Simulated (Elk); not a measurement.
# CaS (Oldhamite) (Fm-3m) in Elk: a series of runs

Runs on CaS (Oldhamite). Level: LDA. Tasks: equation of state.

Everything below comes from runs of Elk 11.2.3 (patched build). Logs are shortened: lines on timing, memory, paths and dates and some standing lists are left out, and cuts for length are marked.

## 1. Starting point

The structure is cubic, space group Fm-3m (No. 225). The conventional cell has a = 5.686 Å, b = 5.686 Å, c = 5.686 Å, α = 90.00°, β = 90.00°, γ = 90.00°. Around Ca (site symmetry m-3m) lie 6 S at 2.84 Å. S (site symmetry m-3m) is surrounded by 6 Ca at 2.84 Å.

## 2. Equation of state, LDA, 21.60 Å³/atom (volume scaled by 0.94)

The input, elk.in:

```
tasks
  0

xctype
  3

rgkmax
  10.0

gmaxvr
  20.0

lmaxapw
  10

lmaxo
  8

nrmtscf
  1.5

nxlo
  2

lorbcnd
  .true.

nempty
  8

epspot
  1e-06

epsengy
  1e-05

maxscl
  120

stype
  3

swidth
  0.001837466

tforce
  .true.

sppath
  './'

avec
  0.00000000000 5.26281791755 5.26281791755
  5.26281791755 0.00000000000 5.26281791755
  5.26281791755 5.26281791755 0.00000000000

atoms
  2
  'Ca.in'
  1
  0.0000000000 0.0000000000 0.0000000000   0.000 0.000 0.000
  'S.in'
  1
  0.5000000000 0.5000000000 0.5000000000   0.000 0.000 0.000

ngridk
  8 8 8
```

The input, Ca.in:

```
 'Ca'                                       : spsymb
 'calcium'                                  : spname
  -20.0000                                  : spzn
   73057.72475                              : spmass
  0.447214E-06    2.4000    50.3684    500    : rminsp, rmt, rmaxsp, nrmt
   8                                        : nstsp
   1   0   1   2.00000  T                   : nsp, lsp, ksp, occsp, spcore
   2   0   1   2.00000  T
   2   1   1   2.00000  T
   2   1   2   4.00000  T
   3   0   1   2.00000  F
   3   1   1   2.00000  F
   3   1   2   4.00000  F
   4   0   1   2.00000  F
   1                                        : apword
    0.1500   0  F                           : apwe0, apwdm, apwve
   0                                        : nlx
  5    : nlorb
   0   2                                    : lorbl, lorbord
    0.1500   0  F                           : lorbe0, lorbdm, lorbve
    0.1500   1  F
   1   2                                    : lorbl, lorbord
    0.1500   0  F                           : lorbe0, lorbdm, lorbve
    0.1500   1  F
   0   2                                    : lorbl, lorbord
    0.1500   0  F                           : lorbe0, lorbdm, lorbve
   -1.7208   0  T
   1   2                                    : lorbl, lorbord
    0.1500   0  F                           : lorbe0, lorbdm, lorbve
   -1.0235   0  T
   2   2
    0.3000   0  F
    0.3000   1  F
```

The input, S.in:

```
 'S'                                        : spsymb
 'sulphur'                                  : spname
  -16.0000                                  : spzn
   58450.91931                              : spmass
  0.500000E-06    2.2000    35.5775    400    : rminsp, rmt, rmaxsp, nrmt
   7                                        : nstsp
   1   0   1   2.00000  T                   : nsp, lsp, ksp, occsp, spcore
   2   0   1   2.00000  T
   2   1   1   2.00000  T
   2   1   2   4.00000  T
   3   0   1   2.00000  F
   3   1   1   2.00000  F
   3   1   2   2.00000  F
   1                                        : apword
    0.1500   0  F                           : apwe0, apwdm, apwve
   0                                        : nlx
  4    : nlorb
   0   2                                    : lorbl, lorbord
    0.1500   0  F                           : lorbe0, lorbdm, lorbve
    0.1500   1  F
   1   2                                    : lorbl, lorbord
    0.1500   0  F                           : lorbe0, lorbdm, lorbve
    0.1500   1  F
   0   2                                    : lorbl, lorbord
    0.1500   0  F                           : lorbe0, lorbdm, lorbve
   -0.6346   0  T
   2   2
    0.3000   0  F
    0.3000   1  F
```

Potentials or basis: APW+lo converged.

Run with:

```bash
$ OMP_NUM_THREADS=2 elk
```

INFO.OUT:

```text
┌─────────────────────────┐
│ Elk code version 11.2.3 │
└─────────────────────────┘

All units are atomic (Hartree, Bohr, etc.)

┌─────────────────────────────────────────────────┐
│ Ground-state run starting from atomic densities │
└─────────────────────────────────────────────────┘

Lattice vectors :
   0.000000000       5.262817918       5.262817918
   5.262817918       0.000000000       5.262817918
   5.262817918       5.262817918       0.000000000

Reciprocal lattice vectors :
 -0.5969411640      0.5969411640      0.5969411640
  0.5969411640     -0.5969411640      0.5969411640
  0.5969411640      0.5969411640     -0.5969411640

Unit cell volume      :    291.5311927
Brillouin zone volume :   0.8508530806

Muffin-tin inner radius fraction :   0.1000000000E-01

Nuclei treated as point charges

Species : 1 (Ca)
 parameters loaded from : Ca.in
 name : calcium
 nuclear charge    :   -20.00000000
 electronic charge :    20.00000000
 atomic mass :    73057.72475
 muffin-tin radius :    2.400000000
 number of radial points in muffin-tin :    749
 inner part over the whole radius :   0.9921632833E-02
 number on inner part of muffin-tin    :    532
 approximate nuclear radius :   0.6614485811E-04
 number of mesh points to nuclear radius :    255
 atomic positions (lattice), magnetic fields (Cartesian) :
  1 :   0.00000000  0.00000000  0.00000000    0.00000000  0.00000000  0.00000000

Species : 2 (S)
 parameters loaded from : S.in
 name : sulphur
 nuclear charge    :   -16.00000000
 electronic charge :    16.00000000
 atomic mass :    58450.91931
 muffin-tin radius :    2.200000000
 number of radial points in muffin-tin :    597
 inner part over the whole radius :   0.9945282708E-02
 number on inner part of muffin-tin    :    422
 approximate nuclear radius :   0.6195814986E-04
 number of mesh points to nuclear radius :    199
 atomic positions (lattice), magnetic fields (Cartesian) :
  1 :   0.50000000  0.50000000  0.50000000    0.00000000  0.00000000  0.00000000

Total number of atoms per unit cell :    2
Total muffin-tin volume :    102.5080739
 ratio of muffin-tin to unit cell volume :   0.3516195743

Spin treatment :
 spin-unpolarised

Number of Bravais lattice symmetries :   48
Number of crystal symmetries         :   48
Crystal has inversion symmetry
Real symmetric eigensolver will be used

k-point grid :      8     8     8
k-point offset :    0.000000000       0.000000000       0.000000000
k-point set is reduced with full crystal symmetry group
Total number of k-points :       29

Muffin-tin radius times maximum |G+k| :    10.00000000
 using average radius
Maximum |G+k| for APW functions       :    4.347826087
Maximum (1/2)|G+k|²                   :    9.451795841
Maximum |G| for potential and density :    20.00000000
Constant for pseudocharge density :   12
 order of it for each species :   19  19
 order of it for pair densities of each species (exact exchange by exxq0 0: 21) :   19  17
Radial integration step length :    1

G-vector grid sizes :     48    48    48
Number of G-vectors :    39237

Maximum angular momentum used for
 APW functions            :   10
 outer part of muffin-tin :    8
 inner part of muffin-tin :    2

Total nuclear charge    :   -36.00000000
Total core charge       :    20.00000000
Total valence charge    :    16.00000000
Total excess charge     :    0.000000000
Total electronic charge :    36.00000000

Effective Wigner radius, rₛ :    1.245751178

Number of empty states         :     16
Total number of valence states :     25
Total number of core states    :     20

Conduction state local-orbitals added automatically
Third-order local-orbitals added for an l without core states : F
Total number of local-orbitals :    217

Exchange-correlation functional :      3     0     0
 Perdew-Wang/Ceperley-Alder, Phys. Rev. B 45, 13244 (1992)
 gradient requirement :    0
 local density approximation (LDA)

Smearing type :    3
[... 16 lines left out ...]

Energies :
 Fermi                       :     0.63374827684211E-01
 sum of occupied eigenvalues :     -620.52527761584
 electron kinetic            :      1083.4758807750
 core electron kinetic       :      1024.1005908585
 Coulomb                     :     -2101.6878596046
 Coulomb potential           :     -1620.8116271013
 nuclear-nuclear             :     -176.00355099525
 electron-nuclear            :     -2234.0384787500
 Madelung                    :     -1291.2820460540
 xc potential                :     -83.189531289597
 exchange                    :     -56.244236314741
 correlation                 :     -2.8586657978392
 electron entropic           :    -0.37193903147499E-11
 total energy                :     -1077.3148809422

Density of states at Fermi energy :   0.5442326185E-07
 (states/Hartree/unit cell)

Estimated indirect band gap :   0.9910629593E-01
 from k-point 1 to k-point 21
Estimated direct band gap   :   0.1275115937
 at k-point 21

Charges :
 core                        :    20.00000000
 valence                     :    16.00000000
 interstitial                :    3.028815992
 muffin-tins (core leakage)
  species : 1 (Ca)
   atom 1                    :    18.16477344     ( -0.7287430073E-06)
  species : 2 (S)
   atom 1                    :    14.80641056     (  0.7080602741E-04)
 total in muffin-tins        :    32.97118401
 total calculated charge     :    35.99989646
 total charge                :    36.00000000
 error                       :   0.1035384102E-03

┌─────────────────┐
│ Loop number : 2 │
└─────────────────┘

Energies :
 Fermi                       :     0.64883821626129E-01
 sum of occupied eigenvalues :     -620.47762472718
 electron kinetic            :      1083.1165402638
 core electron kinetic       :      1023.8794058698
 Coulomb                     :     -2101.6738548092
 Coulomb potential           :     -1620.8152479999
 nuclear-nuclear             :     -176.00355099525
 electron-nuclear            :     -2234.0074067803
 Madelung                    :     -1291.2662308092
 xc potential                :     -82.778916991123
 exchange                    :     -56.242638424903
 correlation                 :     -2.8585943211476
 electron entropic           :    -0.37180364245723E-11
 total energy                :     -1077.6585472914

Density of states at Fermi energy :   0.5442339841E-07
 (states/Hartree/unit cell)

Estimated indirect band gap :   0.9852889181E-01
 from k-point 1 to k-point 21
Estimated direct band gap   :   0.1270052098
 at k-point 21

Charges :
 core                        :    20.00000000
 valence                     :    16.00000000
 interstitial                :    3.031845033
 muffin-tins (core leakage)
  species : 1 (Ca)
   atom 1                    :    18.16617030     ( -0.7287461088E-06)
  species : 2 (S)
   atom 1                    :    14.80198466     (  0.7085024729E-04)
 total in muffin-tins        :    32.96815497
 total calculated charge     :    35.99989646
 total charge                :    36.00000000
 error                       :   0.1035378091E-03

RMS change in Kohn-Sham potential (target) :   0.1126107997     (  0.1000000000E-05)
Absolute change in total energy (target)   :   0.3436663492     (  0.1000000000E-04)

[... 11 loops left out; their totals and residuals stand in TOTENERGY.OUT and RMSDVS.OUT ...]

┌──────────────────┐
│ Loop number : 14 │
└──────────────────┘

Energies :
 Fermi                       :     0.19795410128393
 sum of occupied eigenvalues :     -616.02331207049
 electron kinetic            :      1083.1255034004
 core electron kinetic       :      1024.1710223946
 Coulomb                     :     -2101.0522589446
 Coulomb potential           :     -1621.1031699767
 nuclear-nuclear             :     -176.00355099525
 electron-nuclear            :     -2232.5326019588
 Madelung                    :     -1290.5006739563
 xc potential                :     -78.045645494215
 exchange                    :     -56.167058907486
 correlation                 :     -2.8551034943108
 electron entropic           :    -0.42956128587462E-11
 total energy                :     -1076.9489179460

Density of states at Fermi energy :   0.6352056963E-07
 (states/Hartree/unit cell)

Estimated indirect band gap :   0.7285660927E-01
 from k-point 1 to k-point 21
Estimated direct band gap   :   0.1046898667
 at k-point 21

Charges :
 core                        :    20.00000000
 valence                     :    16.00000000
 interstitial                :    3.179966835
 muffin-tins (core leakage)
  species : 1 (Ca)
   atom 1                    :    18.22561612     ( -0.7288131556E-06)
  species : 2 (S)
   atom 1                    :    14.59441704     (  0.7098775917E-04)
 total in muffin-tins        :    32.82003316
 total calculated charge     :    35.99989913
 total charge                :    36.00000000
 error                       :   0.1008701296E-03

RMS change in Kohn-Sham potential (target) :   0.2064922618E-07 (  0.1000000000E-05)
Absolute change in total energy (target)   :   0.9396737823E-05 (  0.1000000000E-04)

Convergence targets achieved

┌──────────────────┐
│ Loop number : 15 │
└──────────────────┘

Energies :
 Fermi                       :     0.19795410298054
 sum of occupied eigenvalues :     -616.02331226229
 electron kinetic            :      1083.1255036631
 core electron kinetic       :      1024.1710226118
 Coulomb                     :     -2101.0522589443
 Coulomb potential           :     -1621.1031699452
 nuclear-nuclear             :     -176.00355099525
 electron-nuclear            :     -2232.5326020544
 Madelung                    :     -1290.5006739717
 xc potential                :     -78.045645980262
 exchange                    :     -56.167058916661
 correlation                 :     -2.8551034949582
 electron entropic           :    -0.42956110217502E-11
 total energy                :     -1076.9489176927

Density of states at Fermi energy :   0.6352054546E-07
 (states/Hartree/unit cell)

Estimated indirect band gap :   0.7285661917E-01
 from k-point 1 to k-point 21
Estimated direct band gap   :   0.1046898757
 at k-point 21

Charges :
 core                        :    20.00000000
 valence                     :    16.00000000
 interstitial                :    3.179966819
 muffin-tins (core leakage)
  species : 1 (Ca)
   atom 1                    :    18.22561613     ( -0.7288136405E-06)
  species : 2 (S)
   atom 1                    :    14.59441705     (  0.7098775739E-04)
 total in muffin-tins        :    32.82003318
 total calculated charge     :    35.99989913
 total charge                :    36.00000000
 error                       :   0.1008701277E-03

┌──────────────────────────────┐
│ Self-consistent loop stopped │
└──────────────────────────────┘

Wrote STATE.OUT

Forces :
 species :    1 (Ca)
  atom :    1
   Hellmann-Feynman          :    -0.00000000    0.00000000   -0.00000000
   IBS                       :     0.00000000   -0.00000000    0.00000000
   total force               :    -0.00000000    0.00000000   -0.00000000
   total magnitude           :     0.00000000
 species :    2 (S)
  atom :    1
   Hellmann-Feynman          :    -0.00000000   -0.00000000    0.00000000
   IBS                       :     0.00000000    0.00000000    0.00000000
   total force               :     0.00000000   -0.00000000    0.00000000
   total magnitude           :     0.00000000
```

It took 36 s on 2 threads of Arm Neoverse V1, shared host; peak memory 0.19 GiB.

What came out:

- Free energy: -29305.2730 eV
- Band gap on the k mesh: 1.98 eV, indirect (least direct gap 2.85 eV)

## 3. Equation of state, LDA, 22.06 Å³/atom (volume scaled by 0.96)

elk.in, as its differences from that of step 2:

```diff
@@ -52,5 +52,5 @@
 avec
-  0.00000000000 5.26281791755 5.26281791755
-  5.26281791755 0.00000000000 5.26281791755
-  5.26281791755 5.26281791755 0.00000000000
+  0.00000000000 5.29988123660 5.29988123660
+  5.29988123660 0.00000000000 5.29988123660
+  5.29988123660 5.29988123660 0.00000000000
```

Ca.in is that of step 2.

S.in is that of step 2.

Potentials or basis: APW+lo converged.

Run with:

```bash
$ OMP_NUM_THREADS=2 elk
```

Run time: 37 s. Hardware: 2 threads of Arm Neoverse V1, shared host; peak memory 0.19 GiB.

It converged, with:

* Free energy: -29305.2678 eV
* Band gap on the k mesh: 2.04 eV, indirect (least direct gap 2.89 eV)

## 4. Equation of state, LDA, 22.52 Å³/atom (volume scaled by 0.98)

elk.in, as its differences from that of step 3:

```diff
@@ -52,5 +52,5 @@
 avec
-  0.00000000000 5.29988123660 5.29988123660
-  5.29988123660 0.00000000000 5.29988123660
-  5.29988123660 5.29988123660 0.00000000000
+  0.00000000000 5.33643329686 5.33643329686
+  5.33643329686 0.00000000000 5.33643329686
+  5.33643329686 5.33643329686 0.00000000000
```

Ca.in is that of step 3.

S.in is that of step 3.

Run with:

```bash
$ OMP_NUM_THREADS=2 elk
```

Run time: 36 s. Hardware: 2 threads of Arm Neoverse V1, shared host; peak memory 0.2 GiB.

Results (log left out):

```yaml
Free_energy: -29305.2554 eV
Band_gap_on_the_k_mesh: 2.09 eV, indirect (least direct gap 2.93 eV)
```

## 5. Equation of state, LDA, 22.98 Å³/atom

elk.in, as its differences from that of step 4:

```diff
@@ -52,5 +52,5 @@
 avec
-  0.00000000000 5.33643329686 5.33643329686
-  5.33643329686 0.00000000000 5.33643329686
-  5.33643329686 5.33643329686 0.00000000000
+  0.00000000000 5.37249137231 5.37249137231
+  5.37249137231 0.00000000000 5.37249137231
+  5.37249137231 5.37249137231 0.00000000000
```

Ca.in is that of step 4.

S.in is that of step 4.

Run with:

```bash
$ OMP_NUM_THREADS=2 elk
```

It took 39 s on 2 threads of Arm Neoverse V1, shared host; peak memory 0.2 GiB.

Results (log left out):

```
Free energy            : -29305.2364 eV
Band gap on the k mesh : 2.14 eV, indirect (least direct gap 2.96 eV)
```

## 6. Equation of state, LDA, 23.44 Å³/atom (volume scaled by 1.02)

elk.in, as its differences from that of step 5:

```diff
@@ -52,5 +52,5 @@
 avec
-  0.00000000000 5.37249137231 5.37249137231
-  5.37249137231 0.00000000000 5.37249137231
-  5.37249137231 5.37249137231 0.00000000000
+  0.00000000000 5.40807182232 5.40807182232
+  5.40807182232 0.00000000000 5.40807182232
+  5.40807182232 5.40807182232 0.00000000000
```

Ca.in is that of step 5.

S.in is that of step 5.

Potentials or basis: APW+lo converged.

Run with:

```bash
$ OMP_NUM_THREADS=2 elk
```

It took 40 s on 2 threads of Arm Neoverse V1, shared host; peak memory 0.2 GiB.

Results (log left out):

```
Free energy            : -29305.2115 eV
Band gap on the k mesh : 2.19 eV, indirect (least direct gap 3.00 eV)
```

## 7. Equation of state, LDA, 23.90 Å³/atom (volume scaled by 1.04)

elk.in, as its differences from that of step 6:

```diff
@@ -52,5 +52,5 @@
 avec
-  0.00000000000 5.40807182232 5.40807182232
-  5.40807182232 0.00000000000 5.40807182232
-  5.40807182232 5.40807182232 0.00000000000
+  0.00000000000 5.44319015587 5.44319015587
+  5.44319015587 0.00000000000 5.44319015587
+  5.44319015587 5.44319015587 0.00000000000
```

Ca.in is that of step 6.

S.in is that of step 6.

Run with:

```bash
$ OMP_NUM_THREADS=2 elk
```

It took 44 s on 2 threads of Arm Neoverse V1, shared host; peak memory 0.21 GiB.

Results (log left out):

| Property | Result |
| --- | --- |
| Free energy | -29305.1815 eV |
| Band gap on the k mesh | 2.23 eV, indirect (least direct gap 3.02 eV) |

## 8. Equation of state, LDA, 24.36 Å³/atom (volume scaled by 1.06)

elk.in, as its differences from that of step 7:

```diff
@@ -52,5 +52,5 @@
 avec
-  0.00000000000 5.44319015587 5.44319015587
-  5.44319015587 0.00000000000 5.44319015587
-  5.44319015587 5.44319015587 0.00000000000
+  0.00000000000 5.47786109147 5.47786109147
+  5.47786109147 0.00000000000 5.47786109147
+  5.47786109147 5.47786109147 0.00000000000
```

Ca.in is that of step 7.

S.in is that of step 7.

Run with:

```bash
$ OMP_NUM_THREADS=2 elk
```

Run time: 45 s. Hardware: 2 threads of Arm Neoverse V1, shared host; peak memory 0.21 GiB.

Results (log left out):

- Free energy: -29305.1467 eV
- Band gap on the k mesh: 2.26 eV, indirect (least direct gap 3.05 eV)

## 9. Equation of state, LDA

Potentials or basis: APW+lo converged.

No new run: the results of the series are fitted here.

What came out:

| Item | Value |
| --- | --- |
| Equilibrium volume | 21.53 Å³/atom (rough: see the caveat) |
| Bulk modulus | 68 GPa (rough) |

Energy against volume, from the lowest point:
```csv
volume (Å³/atom),energy (meV/atom)
21.600,0.00
22.060,2.57
22.519,8.79
22.979,18.29
23.439,30.71
23.898,45.75
24.358,63.16
```

Caveat: the minimum lies near or beyond the end of the volumes run.
